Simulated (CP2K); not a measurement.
**HgTe: equation of state with PBE**

Crystal: HgTe.

```
CELL_PARAMETERS angstrom
4.49720 0.00000 0.00000
2.24860 3.89469 0.00000
2.24860 1.29823 3.67195
ATOMIC_POSITIONS crystal
Hg 0.00000 0.00000 0.00000
Te 0.50000 0.50000 0.50000
```

Measurements of this composition are mostly on another form, of space group No. 216.

```json
{
  "Program": "CP2K 2026.2",
  "Task": "equation of state",
  "Functional": "PBE",
  "Potentials or basis": "POTENTIAL_UZH Hg GTH-PBE-q12, Te GTH-PBE-q6; TZVP-MOLOPT-PBE-GTH basis",
  "Density cutoff": "6123 eV",
  "k mesh": "7 × 7 × 7",
  "Occupations": "fermi-dirac, width 0.05 eV",
  "Spin": "no spin polarisation"
}
```

```yaml
Equilibrium_volume: "29.30 Å³/atom (rough: see the caveat)"
Bulk_modulus: 47 GPa (rough)
```

Energy against volume, from the lowest point:
| volume (Å³/atom) | energy (meV/atom) |
| --- | --- |
| 30.228 | 0.00 |
| 30.871 | 6.97 |
| 31.514 | 16.82 |
| 32.157 | 29.15 |
| 32.801 | 43.62 |
| 33.444 | 59.91 |
| 34.087 | 77.76 |

All runs of the series together: 2.7 min on 1 thread of Arm Neoverse V2, with other jobs on the host.

Caveat: the minimum lies near or beyond the end of the volumes run; the basis of atomic orbitals isn't converged, which shifts pressures, moduli and gaps. The run has no spin-orbit coupling, so splittings on Hg, Te are missing.
